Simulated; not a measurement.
**Ti2O: the effect of functional**

The system is Ti2O.

```
Ti O
1.0
     2.93873    0.00000    0.00000
    -1.46937    2.54502    0.00000
     0.00000    0.00000    4.74421
Ti O
2 1
Cartesian
  0.0000 1.6967 3.4218
  1.4694 0.8483 1.3224
  0.0000 0.0000 0.0000
```

The cell isn't the ideal one: volume scaled by 1.02.

Alike in all runs:

| Item | Value |
| --- | --- |
| Program | unnamed code |
| Task | single point |
| Potentials or basis | all-electron LAPW, scalar-relativistic |
| Basis error allowed | 0.002 eV/atom |
| k mesh | 10 × 10 × 6 |
| Occupations | fermi-dirac, width 0.05 eV |
| Spin | no spin polarisation |

```tsv
functional	cutoff	pressure (GPa)	largest force (eV/Å)
LDA	313 eV (chosen from the basis error)	-5.6	1.43
PBEsol	315 eV (chosen from the basis error)	?	?
r2SCAN	315 eV (chosen from the basis error)	4.5	1.04
```

Problem. What does the run with functional PBEsol give?

Solution. Pressure 0.3 GPa; largest force 1.31 eV/Å.

Caveats: forces of over 1 eV/Å show positions far from the minimum, so gaps and moduli don't describe the material at rest.

Wall-clock times with 3 atoms in the input: LDA single point, 13 s; r2SCAN single point, 13 s; PBEsol single point, 15 s. They ran on 2 threads of Arm Neoverse V1. This isn't a like-for-like benchmark. The hosts were shared, and the program was a development build.
